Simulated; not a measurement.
Crystal: LaTe.

```xyz
2
Lattice="0.0000 3.2180 3.2180 3.2180 0.0000 3.2180 3.2180 3.2180 0.0000" Properties=species:S:1:pos:R:3 pbc="T T T"
La    0.0000    0.0000    0.0000
Te    3.2180    3.2180    3.2180
```

Base run:

| Property | Result |
| --- | --- |
| Program | unnamed code |
| Functional | PBEsol |
| Potentials or basis | all-electron LAPW, scalar-relativistic |
| Cutoff | 163 eV (chosen from the basis error) |
| Basis error allowed | 0.001 eV/atom |
| k mesh | 7 × 7 × 7 |
| Occupations | fermi-dirac, width 0.05 eV |
| Spin | no spin polarisation |

Its results: pressure -1.2 GPa.

Q: The run is repeated on the same cell with these changes: functional from PBEsol to r2SCAN. What comes out?

A: Pressure 1.7 GPa.

Of two timed runs behind this (inputs of 2 atoms), the shorter needed 7.3 s of wall time and the longer 10 s, on 2 threads of Arm Neoverse V1. The hosts were shared, so the times are rough. The program was a development build.
